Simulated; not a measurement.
# BN (F-43m): a single-point run

Aim: a sound single-point run of BN (F-43m). The structure is shown as the input types it.

Program: an electronic-structure code. Level of theory: DFT r2SCAN, scalar-relativistic, plane waves, PAW. These are calculated values, not measurements.

2 further runs of the same task are left out: 2 set aside as unsound or not needed.

**1. The structure to begin with**

Symmetry: F-43m, No. 216, cubic system. Conventional cell: a = 3.610 Å, b = 3.610 Å, c = 3.610 Å, α = 90.00°, β = 90.00°, γ = 90.00°. B (site symmetry -43m) is surrounded by 4 N at 1.56 Å. Around N (site symmetry -43m) lie 4 B at 1.56 Å.

Coordinates:

```xyz
2
Lattice="0.0000 1.8048 1.8048 1.8048 0.0000 1.8048 1.8048 1.8048 0.0000" Properties=species:S:1:pos:R:3 pbc="T T T"
B     0.0000    0.0000    0.0000
N     2.7072    2.7072    2.7072
```

**2. Input and run**

The input, input.yaml:

```yaml
crystal:
  lattice:
    - [0.0, 1.8048042025, 1.8048042025]
    - [1.8048042025, 0.0, 1.8048042025]
    - [1.8048042025, 1.8048042025, 0.0]
  atoms:
    - { symbol: B, position: [0.0, 0.0, 0.0] }
    - { symbol: "N", position: [0.75, 0.75, 0.75] }
basis:
  ecutwfc: 500
  ecutrho_ratio: 4
kpoints:
  mp_grid: { grid: [12, 12, 12] }
hamiltonian:
  xc: r2scan
scf:
  occupations: { method: gaussian, width: 0.05 }
  mixing: { algorithm: broyden, beta: 0.95, ndim: 1, preconditioner: none }
  max_iter: 60
output:
  forces: true
  stress: true
```

Started as:

```sh
> dft run input.yaml --threads 4 --pin off --max-ram 7168MiB --backend cpu --events-out ev --progress --plain --runs-dir out
```

Q: Will this input give a usable result? If not, why, and what should change?

The program finished normally. That alone doesn't make the input a sound one.

The suspect setting: scf.mixing.algorithm is broyden; scf.mixing.beta is 0.95; scf.mixing.ndim is 1; scf.mixing.preconditioner is none. The risk: mixing too aggressive. Here it converged all the same; such a setting changes the road, not the converged state. Several mixing settings were changed at once, so this run can't tell how much each is to blame.

To check: delete scf.mixing.algorithm, scf.mixing.beta, scf.mixing.ndim and scf.mixing.preconditioner (the default then holds).

Of two timed runs behind this (inputs of 2 atoms), the shorter took 0.68 s of wall time and the longer 0.7 s, on 4 threads of Arm Neoverse V1. Of these: r2SCAN single point, 0.68 s. The hosts were shared, and the program was a development build.
